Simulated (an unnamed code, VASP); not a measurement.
**SnS2: VASP beside the unnamed code**

INCAR

```
PREC = Accurate
ENCUT = 520
EDIFF = 1E-7
ISMEAR = 0
SIGMA = 0.05
LREAL = F
LASPH = T
NELM = 80
ALGO = Normal
ISIF = 2
LWAVE = F
LCHARG = T
LDIPOL = T
IDIPOL = 3
DIPOL = 0.5 0.5 0.271
GGA = PE
IVDW = 12
LELF = T
LVHAR = T
LVACPOTAV = T
NBANDS = 20
```

Contents of KPOINTS:

```
Automatic mesh
0
Gamma
  9 9 1
```

The input POSCAR:

```
SnS2
1.0
    3.6646491218      0.0000000000      0.0000000000
   -1.8323245609      3.1736792355      0.0000000000
    0.0000000000      0.0000000000     20.2682714093
S Sn
2 1
Direct
    0.0000000000      0.0000000000      0.1973527944
    0.6666666667      0.3333333333      0.3438019587
    0.3333333333      0.6666666667      0.2705779230
```

Input for the unnamed code:

```yaml
crystal:
  lattice:
    - [3.6646491218, 0.0, 0.0]
    - [-1.8323245609, 3.1736792355, 0.0]
    - [0.0, 0.0, 20.2682714093]
  atoms:
    - { symbol: S, position: [0.0, 0.0, 0.1973527944] }
    - { symbol: Sn, position: [0.3333333333, 0.6666666667, 0.270577923] }
    - { symbol: S, position: [0.6666666667, 0.3333333333, 0.3438019587] }
basis:
  ecutwfc: 420
kpoints:
  mp_grid: { grid: [9, 9, 1] }
hamiltonian:
  xc: pbe
  dispersion: d3bj
scf:
  occupations: { method: gaussian, width: 0.05 }
output:
  forces: true
  eigenvalues: true
efield:
  axis: 3
  dipole_correction: true
  ramp_width: 0.04
```

Alike in both runs: task single point; functional PBE; dispersion D3(BJ); k mesh 9 × 9 × 1; occupations gaussian, width 0.05 eV; no spin polarisation.

|  | VASP | unnamed code |
| --- | --- | --- |
| version | VASP 6.6.1 | unnamed code |
| potentials or method | VASP PAW PBE potentials, release 64 (S, Sn_d) | scalar-relativistic, plane waves, PAW |
| plane-wave cutoff (eV) | 520 | 420 |
| valence electrons in the cell | 26 | 26 |

The unnamed code gave:

```
gap on the k mesh at the Fermi level (eV) : 1.64
least direct gap on the mesh (eV)         : 1.88
rms of the force components (eV/Å)        : 0.001
```

Problem. Which values does VASP return?

Solution. gap on the k mesh at the Fermi level (eV): 1.63; least direct gap on the mesh (eV): 1.88; rms of the force components (eV/Å): 0.004.

Caveats: spin-orbit coupling is left out, which moves the levels of the heavy elements.
